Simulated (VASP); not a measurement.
## TaSe2 under changes of volume

One of the cells (23.939 Å³/atom); the others are scaled copies at fixed shape and fractional positions:

```
Ta Se
1.0
     3.53309    0.00000    0.00000
    -1.76655    3.05975    0.00000
     0.00000    0.00000    6.64331
Ta Se
1 2
Direct
  0.00000 0.00000 0.00000
  0.33333 0.66667 0.24661
  0.66667 0.33333 0.75339
```

The cell is a database's computed one.

* Program: VASP 6.6.1
* Functional: PBEsol
* Potentials or basis: VASP PAW PBE potentials, release 64 (Ta_pv, Se)
* Cutoff: 520 eV
* k mesh: 9 × 9 × 4
* Occupations: fermi-dirac, width 0.05 eV
* Spin: no spin polarisation

```tsv
volume (Å³/atom)	energy over the lowest point (meV/atom)	pressure (GPa)	largest force (eV/Å)
22.061	11.84	4.5	1.045
22.531	?	?	?
23.000	0.00	-0.3	0.363
23.939	13.74	-4.2	0.221
24.408	28.64	-5.9	0.482
24.878	48.18	-7.4	0.723
```

**Question.** What does the run at 22.531 Å³/atom give?

**Answer.** Energy over the lowest point 2.38 meV/atom; pressure 2.0 GPa; largest force 0.691 eV/Å.

Worked out: A Birch-Murnaghan fit of order 3 (a polynomial in V^(-2/3)) to the other rows has its minimum at 22.93 Å³/atom with B0 = V·E''(V) = 108 GPa and B' = 4.2 at fixed shape and positions, which overstates the stiffness. It gives 2.36 meV/atom at 22.531 Å³/atom, against the run's 2.38, and -dE/dV = 2.0 GPa, against 2.0.

Energies are extrapolated to zero smearing.

Caveats: the PAW data sets were made with another functional, which shifts forces and pressure a little; this functional lacks dispersion, which binds the layers, so the pressure and a relaxed spacing across them are unreliable.

Cost: 6 timed runs behind this (PBEsol equation of state; inputs of 3 atoms) took 25 to 27 s of wall time each (median 26 s), on one MPI rank of Intel Xeon 6975P-C (Granite Rapids). Launch command: `mpirun -np 1 vasp_std > vasp.out`. The hosts were shared with other jobs, which can slow a run.
